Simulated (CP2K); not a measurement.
Crystal: TiMo.

```
CELL_PARAMETERS angstrom
2.84799 0.00000 0.00000
-1.06465 2.64151 0.00000
0.00000 0.00000 4.25072
ATOMIC_POSITIONS crystal
Mo 0.00000 0.00000 0.00000
Ti 0.50000 0.50000 0.50000
```

The cell comes from a database or a generator and needn't be the stable form of this composition.

- Program: CP2K 2026.2
- Task: relaxation of cell and atoms
- Functional: LDA
- Potentials or basis: GTH_POTENTIALS Mo GTH-PADE-q14, Ti GTH-PADE-q12; TZVP-MOLOPT-PBE-GTH basis
- Density cutoff: 6123 eV
- k mesh: 8 × 8 × 5
- Occupations: fermi-dirac, width 0.0259 eV
- Spin: no spin polarisation

At the start: pressure -11.0 GPa; volume 15.99 Å³/atom.

Question: Where does the relaxation end?

Answer: Over 13 steps the energy falls by 35.5 meV/atom and the volume is 15.06 Å³/atom (-5.8 %); space group Cmmm (No. 65, to 0.05 Å).

Step by step:
```csv
step,energy change (eV),largest force (eV/Å),volume (Å³)
1,0.0000,0.0000,31.98
2,-0.0165,0.0000,31.74
3,-0.0701,0.0000,29.93
4,-0.0709,0.0000,30.14
5,-0.0709,0.0000,30.12
6,-0.0709,0.0000,30.11
7,-0.0709,0.0000,30.10
8,-0.0710,0.0000,30.09
9,-0.0710,0.0000,30.10
10,-0.0710,0.0000,30.11
11,-0.0710,0.0000,30.12
12,-0.0710,0.0000,30.12
13,-0.0710,0.0000,30.12
```

Final structure:
```cif
data_structure
_symmetry_space_group_name_H-M 'P 1'
_symmetry_Int_Tables_number 1
_cell_length_a 2.7778
_cell_length_b 2.7779
_cell_length_c 4.2241
_cell_angle_alpha 90.000
_cell_angle_beta 90.000
_cell_angle_gamma 112.455
_cell_volume 30.12
loop_
_atom_site_label
_atom_site_type_symbol
_atom_site_fract_x
_atom_site_fract_y
_atom_site_fract_z
_atom_site_occupancy
Mo1 Mo 0.00000 0.00000 0.00000 1
Ti1 Ti 0.50000 0.50000 0.50000 1
```

Caveat: the basis of atomic orbitals isn't converged, which shifts pressures, moduli and gaps.

Cost: the LDA cell relaxation behind this (2 atoms in its input) took 23 min on one thread of Intel Xeon Platinum 8259CL (Skylake/Cascade Lake). Command: `OMP_NUM_THREADS=1 cp2k.psmp -i timo_vcrelax.inp -o timo_vcrelax.out`. The host was shared with other jobs.
